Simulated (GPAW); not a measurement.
# Ga: relaxation of cell and atoms with PBEsol+D4

The system is Ga.

```
Ga
1.0
     1.38300   -4.02650    0.00000
     1.38300    4.02650    0.00000
    -0.11745    0.00000    3.32993
Ga
2
Direct
  0.13100 0.86900 0.75000
  0.86900 0.13100 0.25000
```

This isn't the form of Ga at room conditions, which is orthorhombic.

```yaml
Program: GPAW 26.7.0
Task: relaxation of cell and atoms
Functional: PBEsol
Dispersion: D4
Potentials_or_basis: PAW data sets generated in the run's folder for this functional
Cutoff: 600 eV
Basis: pw
k_mesh: 7 × 7 × 6
Occupations: fermi-dirac, width 0.05 eV
Spin: no spin polarisation
Maxiter: 150
Optimizer: BFGS
Fmax: 0.02 eV/Å
Max_steps: 60
Convergence: density=1e-05 forces=0.0001
```

```
Relaxed volume                         : 17.56 Å³/atom
Relaxed cell                           : a = 4.216 Å, b = 4.216 Å, c = 3.379 Å, α = 91.44°, β = 91.44°, γ = 144.06°
Space group after relaxing (to 0.05 Å) : C2/c (No. 15)
Energy gained by relaxing              : 26.0 meV/atom
Ionic steps                            : 18
Pressure after relaxing                : 0.1 GPa
Largest force after relaxing           : 0.003 eV/Å
Band gap on the k mesh                 : none (metal or under the smearing width)
Dispersion energy per atom             : -0.298 eV
```

Forces in eV/Å, atoms in the order of the input:
```
Ga   0.000  0.003  0.000
Ga   0.000 -0.003  0.000
```

Stress tensor (GPa, compression positive):
```
0.06 0.00 0.04
0.00 0.10 0.00
0.04 0.00 0.00
```

Step by step:
```csv
step,energy change (eV),largest force (eV/Å),pressure (GPa),volume (Å³)
1,0.0000,0.1535,-3.33,37.09
2,-0.0072,0.1312,-2.89,36.78
3,-0.0269,0.0444,0.49,34.88
4,-0.0275,0.0199,0.11,35.06
5,-0.0281,0.0032,-0.07,35.15
6,-0.0311,0.0536,-0.57,35.35
7,-0.0330,0.0838,-0.79,35.37
8,-0.0343,0.0519,-0.40,35.17
9,-0.0359,0.0010,0.28,34.83
10,-0.0367,0.0218,0.43,34.76
11,-0.0413,0.1266,0.76,34.62
12,-0.0437,0.2040,1.01,34.65
13,-0.0446,0.1885,0.58,34.98
14,-0.0499,0.1000,-0.69,35.49
15,-0.0507,0.0998,-0.39,35.35
16,-0.0515,0.0701,-0.02,35.17
17,-0.0519,0.0265,0.12,35.10
18,-0.0519,0.0030,0.06,35.12
```

Final structure:
```
Ga
1.0
     1.30009   -4.00995   -0.03138
     1.30009    4.00995   -0.03138
    -0.19292    0.00000    3.37311
Ga
2
Direct
  0.13149 0.86851 0.75000
  0.86851 0.13149 0.25000
```

Levels at points of the mesh, in eV from the Fermi level:
| k point | band 1 | band 2 | band 3 | band 4 | band 5 | band 6 |
| --- | --- | --- | --- | --- | --- | --- |
| (0.00, 0.00, 0.00) | -11.74 | -2.48 | -2.13 | 0.88 | 4.83 | 9.61 |
| (0.00, 0.00, 0.50) | -8.40 | -8.40 | 1.22 | 1.22 | 2.08 | 2.08 |

It took 6.4 min on 1 thread of Arm Neoverse V2, with other jobs on the host, peak memory 0.32 GiB.

Caveat: the real-space grid changes only in steps as the cell moves; pairwise dispersion overbinds metals, which lowers pressure and volume; the program warned that so skewed a cell can give wrong results.
